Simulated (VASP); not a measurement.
**Sr3SnO: band structure with LAK**

The system is Sr3SnO.

```
Sn Sr O
1.0
     5.12000    0.00000    0.00000
     0.00000    5.12000    0.00000
     0.00000    0.00000    5.12000
Sn Sr O
1 3 1
Cartesian
  0.0000 0.0000 0.0000
  2.5600 2.5600 0.0000
  2.5600 0.0000 2.5600
  0.0000 2.5600 2.5600
  2.5600 2.5600 2.5600
```

```json
{"Program": "VASP 6.6.1", "Task": "band structure", "Functional": "LAK", "Potentials or basis": "VASP PAW PBE potentials, release 64 (Sn_d, Sr_sv, O)", "Cutoff": "520 eV", "k mesh": "5 × 5 × 5", "Occupations": "fermi-dirac, width 0.05 eV", "Spin": "no spin polarisation", "Further INCAR settings": "ALGO = Normal; EDIFF = 1e-06"}
```

| Quantity | Value |
| --- | --- |
| Pressure | 2.5 GPa |
| Band gap along the path | none (metal or under the smearing width) |

Levels at the corners of the path, in eV from the Fermi level:
```tsv
point	band 21	band 22	band 23	band 24	band 25	band 26	band 27	band 28	band 29	band 30
Γ	-3.73	-3.73	-0.08	-0.08	0.01	0.01	0.01	0.83	0.83	0.83
X	-3.86	-3.86	-3.04	-0.94	-0.94	1.19	1.42	2.72	2.77	2.95
X	-3.86	-3.86	-3.04	-0.94	-0.94	1.19	1.42	2.72	2.77	2.95
M	-4.96	-3.99	-2.16	-2.16	-1.27	2.04	2.54	2.54	2.57	2.57
M	-4.96	-3.99	-2.16	-2.16	-1.27	2.04	2.54	2.54	2.57	2.57
Γ	-3.73	-3.73	-0.08	-0.08	0.01	0.01	0.01	0.83	0.83	0.83
Γ	-3.73	-3.73	-0.08	-0.08	0.01	0.01	0.01	0.83	0.83	0.83
R	-5.09	-5.09	-1.26	-1.26	-1.26	1.15	1.15	1.15	3.16	3.16
R	-5.09	-5.09	-1.26	-1.26	-1.26	1.15	1.15	1.15	3.16	3.16
X	-3.86	-3.86	-3.04	-0.94	-0.94	1.19	1.42	2.72	2.77	2.95
M	-4.96	-3.99	-2.16	-2.16	-1.27	2.04	2.54	2.54	2.57	2.57
R	-5.09	-5.09	-1.26	-1.26	-1.26	1.15	1.15	1.15	3.16	3.16
```

Run time: 13 min on 1 thread of Intel(R) Xeon(R) Platinum 8259CL CPU @ 2.50GHz (Skylake/Cascade Lake), with other jobs on the host, peak memory 0.31 GiB.

Caveat: the PAW data sets were made with another functional, which shifts forces and pressure a little; spin-orbit coupling is left out, which moves the levels of the heavy elements.
